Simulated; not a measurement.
**Ag3BO3: settings compared**

Run with:

```bash
dft run input.yaml --threads 1 --pin off --max-ram 2560MiB --backend cpu --events-out ev --progress --plain --runs-dir out
```

The input file (plane waves):

```yaml
crystal:
  lattice:
    - [4.961735, 2.86466, 1.132761]
    - [-4.961735, 2.86466, 1.132761]
    - [0.0, -5.729319, 1.132761]
  atoms:
    - { symbol: Ag, position: [0.5005, 0.4995, 0.0] }
    - { symbol: Ag, position: [0.0, 0.5005, 0.4995] }
    - { symbol: Ag, position: [0.4995, 0.0, 0.5005] }
    - { symbol: B, position: [0.0, 0.0, 0.0] }
    - { symbol: O, position: [0.862, 0.138, 0.0] }
    - { symbol: O, position: [0.0, 0.862, 0.138] }
    - { symbol: O, position: [0.138, 0.0, 0.862] }
  symmetry: { tolerance: 0.0003 }
kpoints:
  mp_grid: { grid: [6, 6, 6], shift: [0, 0, 0] }
magnetization:
  spin_polarized: false
scf:
  occupations: { method: fermi_dirac }
hamiltonian:
  pseudopotentials: { kind: paw }
  xc: pbe
basis:
  ecutwfc: 420
output:
  forces: true
  stress: true
  eigenvalues: true
relax:
  max_steps: 40
  cell: {}
```

Origin of the cell: a database entry, scaled a little.

The smearing width isn't typed, so it takes its default of 0.1 eV.

Output of this run (shortened):

```
SCF iter   1: F=—  HF=-24628.283073 eV  Δρ=2.05e-3  dr2=3.71e-3  defer=17
SCF iter   2: F=—  HF=-24628.286263 eV  Δρ=1.16e-3  dr2=1.14e-3  defer=21
SCF iter   3: F=—  HF=-24628.286539 eV  Δρ=5.60e-4  dr2=3.15e-4  defer=21
SCF iter   4: F=—  HF=-24628.286507 eV  Δρ=1.54e-4  dr2=2.24e-5  defer=21
SCF iter   5: F=—  HF=-24628.286497 eV  Δρ=4.87e-5  dr2=2.96e-6  defer=21
SCF iter   6: F=—  HF=-24628.286499 eV  Δρ=2.12e-5  dr2=4.14e-7  defer=21
SCF iter   7: F=-24628.286499 eV  HF=-24628.286499 eV  Δρ=1.15e-5  dr2=9.99e-8
relax step   1: F+E_penalty+E_count = -24628.286499 eV  Δ(F+E_penalty+E_count) = +0.000e0 eV  max|allowed force component| = 3.251e-1 eV/Å  Δτ_max = 0.0000 Å  P = +4.685 GPa  Ω = 96.604 Å³  ( […]
relax step   2: F+E_penalty+E_count = -24628.342923 eV  Δ(F+E_penalty+E_count) = -5.642e-2 eV  max|allowed force component| = 1.632e-1 eV/Å  Δτ_max = 0.0196 Å  P = +0.772 GPa  Ω = 100.238 Å³ […]
relax step   3: F+E_penalty+E_count = -24628.357061 eV  Δ(F+E_penalty+E_count) = -1.414e-2 eV  max|allowed force component| = 7.570e-2 eV/Å  Δτ_max = 0.0365 Å  P = +0.040 GPa  Ω = 100.049 Å³ […]
relax step   4: F+E_penalty+E_count = -24628.370447 eV  Δ(F+E_penalty+E_count) = -1.339e-2 eV  max|allowed force component| = 1.119e-1 eV/Å  Δτ_max = 0.0925 Å  P = -0.037 GPa  Ω = 97.924 Å³ […]
relax step   5: F+E_penalty+E_count = -24628.374167 eV  Δ(F+E_penalty+E_count) = -3.720e-3 eV  max|allowed force component| = 4.360e-2 eV/Å  Δτ_max = 0.0403 Å  P = -0.288 GPa  Ω = 98.605 Å³ […]
relax step   6: F+E_penalty+E_count = -24628.376687 eV  Δ(F+E_penalty+E_count) = -2.519e-3 eV  max|allowed force component| = 2.393e-2 eV/Å  Δτ_max = 0.0096 Å  P = -0.156 GPa  Ω = 98.098 Å³ […]
relax step   7: F+E_penalty+E_count = -24628.377653 eV  Δ(F+E_penalty+E_count) = -9.665e-4 eV  max|allowed force component| = 1.243e-2 eV/Å  Δτ_max = 0.0035 Å  P = +0.013 GPa  Ω = 97.803 Å³ […]
relax step   8: F+E_penalty+E_count = -24628.377738 eV  Δ(F+E_penalty+E_count) = -8.542e-5 eV  max|allowed force component| = 1.721e-3 eV/Å  Δτ_max = 0.0003 Å  P = +0.003 GPa  Ω = 97.773 Å³ […]
relax step   9: F+E_penalty+E_count = -24628.382138 eV  Δ(F+E_penalty+E_count) = -4.400e-3 eV  max|allowed force component| = 3.357e-4 eV/Å  Δτ_max = 0.0000 Å  P = +0.064 GPa  Ω = 97.773 Å³  stress off target by 1.21e-1 GPa […]
relax step  10: F+E_penalty+E_count = -24628.382738 eV  Δ(F+E_penalty+E_count) = -5.997e-4 eV  max|allowed force component| = 1.604e-3 eV/Å  Δτ_max = 0.0022 Å  P = +0.004 GPa  Ω = 97.654 Å³ […]
relax step  11: F+E_penalty+E_count = -24628.382267 eV  Δ(F+E_penalty+E_count) = +4.702e-4 eV  max|allowed force component| = 1.620e-3 eV/Å  Δτ_max = 0.0000 Å  P = +0.001 GPa  Ω = 97.654 Å³  stress off target by 2.61e-2 GPa […]
SCF 11 converged in 6 iterations: F = -24628.382267 eV  dr2 = 1.10e-12
basis re-selected at this cell: Δ(F+E_penalty+E_count) = +4.702e-4 eV, ΔP = -0.003 GPa vs the last step (what re-selecting the basis moved, of the pressure what is left beyond the Pulay corre […]
SCF converged after 6 iterations
Free energy (F): -24628.382267 eV
Harris-Foulkes:  -24628.382267 eV  (|F-HF|=0.00e0)
Internal energy: -24628.344635 eV  (E = F + TS)
E sigma→0 (E₀):  -24628.363451 eV
Entropy (-TS):   -0.037632 eV (-5.376 meV/atom)
Fermi energy:    9.611496 eV
--- Per-component energies (eV) ---
  E_band       = -1019.680494
  E_kinetic    = 2154.396245
  E_local      = -9315.566773  (includes V_loc(G=0)·N_el)
  E_nonlocal   = 404.415765
  E_hartree    = 4053.066610
  E_xc         = -801.580570
  E_vxc        = -1016.295667  (∫ρ·V_xc dr)
  E_paw        = -12264.768061  (= ΣΔE_a)
  E_vpaw       = -1352.771525  (= ΣTr[D̂ρ^β])
  E_aug_tail   = 0.008262  (compensation charges beyond the density's cutoff)
  E_ewald      = -8858.316113
  E_smearing   = -0.037632  (= −TS)
  Σ components = -24628.382267   (vs F -24628.382267, Δ=0.00e0)
--- Forces (eV/Å), atoms counted from 1 ---
  atom   1  Ag     0.001620    -0.000000     0.000000
  atom   2  Ag    -0.000810     0.001403    -0.000000
  atom   3  Ag    -0.000810    -0.001403     0.000000
  atom   4  B     -0.000000    -0.000000    -0.000000
  atom   5  O      0.000297     0.000000     0.000000
  atom   6  O     -0.000149     0.000257    -0.000000
  atom   7  O     -0.000149    -0.000257     0.000000
  max |Σ_I F_I| component: 4.04e-17 eV/Å
--- Stress (GPa, compression-positive) ---
        0.014240       0.000000      -0.000000
       -0.000000       0.014240      -0.000000
       -0.000000      -0.000000      -0.026074
  P = ⅓ Tr σ = 0.0008 GPa (0.008 kbar)
--- Relaxed structure (9 steps of the walk, 9 accepted, 2 SCFs on fresh bases) ---
  F+E_penalty+E_count = -24628.382267 eV   max|allowed force component| = 1.620e-3 eV/Å   (the final SCF, on the basis selected at the relaxed cell)
  cell:  # Å, volume = 97.6545 Å³
    - [5.064607, 2.924053, 1.099030]
    - [-5.064607, 2.924053, 1.099030]
    - [-1.118e-17, -5.848105, 1.099032]
  atoms:
    - { symbol: Ag, position: [0.488014, 0.511986, 0.0] }
    - { symbol: Ag, position: [-5.551e-17, 0.488014, 0.511986] }
    - { symbol: Ag, position: [0.511986, 0.0, 0.488014] }
    - { symbol: B, position: [0.0, 0.0, -1.774e-19] }
    - { symbol: O, position: [0.863413, 0.136587, 0.0] }
    - { symbol: O, position: [1.110e-16, 0.863413, 0.136587] }
    - { symbol: O, position: [0.136587, 0.0, 0.863413] }
```

The same input was run again with these changes:

1. `scf.occupations.method` fermi_dirac → gaussian; `scf.occupations.width` default → 0.05; `kpoints.mp_grid.grid` [6, 6, 6] → [5, 5, 5]
2. `scf.convergence.dr2_threshold` default → 1.0e-05; `kpoints.mp_grid.grid` [6, 6, 6] → [8, 8, 8]; `scf.occupations.method` fermi_dirac → tetrahedron
3. `accuracy` default → high
4. `scf.occupations` misspelt as occupationss; `scf.max_iter` default → 75

```csv
run,end,SCF iterations,volume (Å³/atom),max force component (eV/Å),gap on mesh (eV),moment (μB),ΔE(σ→0) (meV/atom)
base,converged,69,13.95,0.002,none,–,0
1,converged,65,14.08,0.000,none,–,-0.03
2,converged,47,14.04,0.002,none,–,-0.08
3,converged,68,13.95,0.002,none,–,0.00
4,input refused,0,–,–,–,–,–
```

Energies are compared only where functional, datasets, charge and starting cell are the same.

Caveats of the base run: no spin, though holes on the anions or broken bonds may carry moments; the k mesh is coarse if the cell is a metal; the relaxation held the start's symmetry, so the end may be a saddle point.

Run 2: forces and stress under tetrahedra may miss the slope of the energy; the SCF threshold is loose for forces.

Time of the base run: 51 s on 1 thread of AMD EPYC 9R45 96-Core Processor (Zen 5), with other jobs on the host, peak memory 0.57 GiB, from the program's own first density.
